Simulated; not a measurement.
Crystal: InTe.

```
CELL_PARAMETERS angstrom
0.00000 3.08000 3.08000
3.08000 0.00000 3.08000
3.08000 3.08000 0.00000
ATOMIC_POSITIONS crystal
Te 0.50000 0.50000 0.50000
In 0.00000 0.00000 0.00000
```

Base run:

```yaml
Program: an electronic-structure code
Functional: PBE
Potentials_or_basis: all-electron LAPW, scalar-relativistic
Cutoff: 199 eV (chosen from the basis error)
Basis_error_allowed: 0.001 eV/atom
k_mesh: 8 × 8 × 8
Occupations: gaussian, width 0.014 eV
Spin: no spin polarisation
```

Its results: pressure 3.1 GPa.

Question: The run is repeated on the same cell with these changes: functional from PBE to LDA; occupations from gaussian, width 0.014 eV to fermi-dirac, width 0.05 eV. What comes out?

Answer: Pressure -1.3 GPa.

Timing: of two timed runs behind this (inputs of 2 atoms), the shorter took 9.3 s of wall time and the longer 15 s, on one thread of Arm Neoverse V1. The hosts were shared, so the times are rough. The program was a development build.
